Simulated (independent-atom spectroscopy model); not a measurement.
# Cr₃Os: ion backscattering

Material: Cr₃Os, density 11.238 g/cm³ (from a cell in the Crystallography Open Database). Calculated for a thin film: kinematic factor at the mean atomic weight, Rutherford cross section in the laboratory frame with L'Ecuyer screening, area = atoms × cross section. Energy loss, isotope splitting and nuclear resonances are left out, resolution is ideal, and atoms about as light as the ion give no peak.

Conditions: 2 MeV ⁴He ions, scattering angle 170°.

| energy (keV) | assignment | relative intensity | kinematic factor | cross section (b/sr) |
| --- | --- | --- | --- | --- |
| 1472 | Cr | 30.0 | 0.7362 | 0.746 |
| 1840 | Os | 100.0 | 0.9199 | 7.47 |

Question: How do the shares of the listed intensity compare with the atomic fractions?

Answer: Os: 76.9 % of the intensity, 25.0 % of the atoms; Cr: 23.1 % of the intensity, 75.0 % of the atoms. The Rutherford cross section grows roughly as Z².
